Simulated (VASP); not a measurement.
Wanted: the native input for a VASP 6.6.1 run.

```
Task                   : band structure
Functional             : PBE
Potentials or basis    : VASP PAW PBE potentials, release 64 (Au, In_d)
Cutoff                 : 520 eV
k mesh                 : 5 × 5 × 5
Occupations            : fermi-dirac, width 0.05 eV
Spin                   : spin-orbit coupling, no magnetisation
Further INCAR settings : ALGO = Fast; EDIFF = 1e-06
```

The structure of In2Au lies in POSCAR:

```
In2Au
1.0
    0.0000000000      3.2510000000      3.2510000000
    3.2510000000      0.0000000000      3.2510000000
    3.2510000000      3.2510000000      0.0000000000
Au In
1 2
Direct
    0.0000000000      0.0000000000      0.0000000000
    0.7500000000      0.7500000000      0.7500000000
    0.2500000000      0.2500000000      0.2500000000
```

The input as run:

INCAR

```
SYSTEM = In2Au
PREC = Accurate
ENCUT = 520
EDIFF = 1E-6
ISMEAR = -1
SIGMA = 0.05
LREAL = .False.
LASPH = .True.
NELM = 60
ALGO = Fast
ISIF = 2
LWAVE = .False.
LCHARG = .False.
MAGMOM = 0 0 0 0 0 0 0 0 0
LORBIT = 11
LSORBIT = .True.
GGA_COMPAT = .False.
LMAXMIX = 4
GGA = PE
```

KPOINTS

```
Automatic mesh
0
Gamma
  5 5 5
  0 0 0
```

KPOINTS_OPT

```
path GXWKGLUWLK,UX
20
line-mode
reciprocal
 0.0000000000  0.0000000000  0.0000000000  G
 0.5000000000  0.0000000000  0.5000000000  X

 0.5000000000  0.0000000000  0.5000000000  X
 0.5000000000  0.2500000000  0.7500000000  W

 0.5000000000  0.2500000000  0.7500000000  W
 0.3750000000  0.3750000000  0.7500000000  K

 0.3750000000  0.3750000000  0.7500000000  K
 0.0000000000  0.0000000000  0.0000000000  G

 0.0000000000  0.0000000000  0.0000000000  G
 0.5000000000  0.5000000000  0.5000000000  L

 0.5000000000  0.5000000000  0.5000000000  L
 0.6250000000  0.2500000000  0.6250000000  U

 0.6250000000  0.2500000000  0.6250000000  U
 0.5000000000  0.2500000000  0.7500000000  W

 0.5000000000  0.2500000000  0.7500000000  W
 0.5000000000  0.5000000000  0.5000000000  L

 0.5000000000  0.5000000000  0.5000000000  L
 0.3750000000  0.3750000000  0.7500000000  K

 0.6250000000  0.2500000000  0.6250000000  U
 0.5000000000  0.0000000000  0.5000000000  X
```

Potentials or basis: VASP PAW PBE potentials, release 64 (Au, In_d).

Command:

```console
$ cat potpaw_PBE.64/Au/POTCAR potpaw_PBE.64/In_d/POTCAR > POTCAR
$ mpirun -np 1 vasp_ncl > vasp.out
```

It gave:

```yaml
Pressure: 5.4 GPa
Valence_electrons_inside_the_program's_atomic_spheres: Au 9.81; In 11.41
```

Wall time 9.8 min on 1 thread of AMD EPYC 9R45 96-Core Processor (Zen 5), on a shared host, peak memory 0.36 GiB.
